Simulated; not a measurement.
Vibrational response of SnAs

Computed with DFT PBE, scalar-relativistic, plane waves, PAW. Plane waves to 420 eV; Γ-centred k mesh 16×16×16; Fermi-Dirac smearing of 0.15 eV. No spin polarisation. Phonons by linear response, acoustic sum rule imposed.

Relaxed structure:
```xyz
2
Lattice="0.0000 2.9043 2.9043 2.9043 0.0000 2.9043 2.9043 2.9043 0.0000" Properties=species:S:1:pos:R:3 pbc="T T T"
Sn    0.0000    0.0000    0.0000
As    2.9043    2.9043    2.9043
```

It was relaxed at this level from a cell as deposited in COD. In a metal, frequencies depend on the k mesh and the smearing, soft modes most. Spin–orbit coupling is left out, which matters for heavy elements.

Question: Is this structure stable against zone-centre distortions?

Answer: Yes, at Γ: no optical mode is imaginary. Strains and other wave vectors aren't tested by this run.

Question: List the optical modes at Γ (i marks imaginary ones).

Answer:
```json
{"frequency (cm⁻¹)": "78", "degeneracy": "3"}
```

Time and hardware: a run of the PBE phonon calculation behind this took 90 s of wall time on one thread of Arm Neoverse V2, with a peak memory of 1.2 GiB. The host was shared, so the time is rough. The program was a development build.
